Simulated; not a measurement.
Input and command of a calculation (plane waves; scalar-relativistic PAW potentials unless the input names others):

```yaml
crystal:
  lattice:
    - [-2.0438206871, 3.5400012715, 0.0]
    - [0.0, 0.0, 5.5717430557]
    - [6.1314620611, 3.5400012715, 0.0]
  atoms:
    - { symbol: Pd, position: [0.5, 0.0, 0.5] }
    - { symbol: Pd, position: [0.0, 0.0, 0.0] }
    - { symbol: Pd, position: [0.5, 0.5, 0.5] }
    - { symbol: Pd, position: [0.0, 0.5, 0.0] }
    - { symbol: Sb, position: [0.5, 0.25, 0.1666666667] }
    - { symbol: Sb, position: [0.0, 0.25, 0.6666666667] }
    - { symbol: Sb, position: [1.0, 0.75, 0.3333333333] }
    - { symbol: Sb, position: [0.5, 0.75, 0.8333333333] }
basis:
  ecutwfc: 420
kpoints:
  mp_grid: { grid: [10, 8, 6] }
hamiltonian:
  xc: pbesol
scf:
  occupations: { method: gaussian, width: 0.1 }
  mixing: { algorithm: broyden, beta: 1.5, ndim: 1, preconditioner: none }
  max_iter: 60
output:
  forces: true
  eigenvalues: true
  stress: true
```

```bash
dft run input.yaml --threads 1 --pin off --max-ram 2560MiB --backend cpu --events-out ev --progress --plain --runs-dir out
```

Q: What will the program do with this input?

A: The program refuses it, because of mixing far too strong (scf.mixing: not typed → {"algorithm": "broyden", "beta": 1.5, "ndim": 1, "preconditioner": "none"}). Without that key it is accepted.

Abridged log:
```
Error: invalid value for `scf.mixing.beta`: must be finite and in (0, 1]; got 1.5
```